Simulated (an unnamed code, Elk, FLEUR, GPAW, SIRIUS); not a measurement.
Equation of state of Ir under PBEsol

```yaml
crystal:
  lattice:
    - [0.00000, 1.91560, 1.91560]
    - [1.91560, 0.00000, 1.91560]
    - [1.91560, 1.91560, 0.00000]
  atoms:
    - { symbol: Ir, position: [0.00000, 0.00000, 0.00000] }
```

The cell was scaled at fixed shape and fractions and run with SIRIUS, all-electron FP-LAPW, apw+lo standard; PBEsol, k mesh 12 × 12 × 12 on the cell of 1 atom, fermi-dirac occupations of 0.05 eV, no spin polarisation, no spin-orbit coupling. Energies are those that the program minimises, any entropy of the smearing included. For a metal such a mesh isn't converged to the digits shown.

```csv
V (Å³/atom),energy over the lowest row (meV/atom)
13.2152,64.62
13.4963,?
13.7775,5.67
14.0587,0.00
14.3399,7.74
14.6210,27.63
14.9022,57.68
```

Task: Fit the third-order Birch-Murnaghan form, give V0, B0 and B′, and predict the energy left open.

Result: With y = (V0/V)^(2/3), E = E0 + (9 V0 B0/16) [(y - 1)³ B′ + (y - 1)² (6 - 4y)]. Least squares through the rows shown give V0 = 14.0301 Å³/atom, E0 = -0.06 meV, B0 = 386.9 GPa (1 eV/Å³ = 160.218 GPa) and B′ = 5.21, with a largest miss of 0.10 meV, so B0 and B′ are loose. At V = 13.4963 the form with these constants gives 26.51 meV; the run gave 26.69 meV an atom. Other set-ups at this level, from all their volumes (Å³/atom, GPa): Elk, all-electron APW+lo, large basis: V0 14.037, B0 387.1; FLEUR, all-electron, FLAPW: V0 14.037, B0 387.5; GPAW, PAW data sets generated for this functional: V0 13.993, B0 387.2; the unnamed code, all-electron LAPW, scalar-relativistic: V0 14.032, B0 387.4. Measured volume: 14.15 Å³/atom at 299.15 K (a printed reference work), so the fit lies -0.8 % from it. The runs are for a static lattice.

Wall times, where recorded: PBEsol equation of state in the unnamed code, 72 s on one thread, on Arm Neoverse V1 or Arm Neoverse V2. The times give a sense of scale. The hosts were shared, and the unnamed code was a development build.
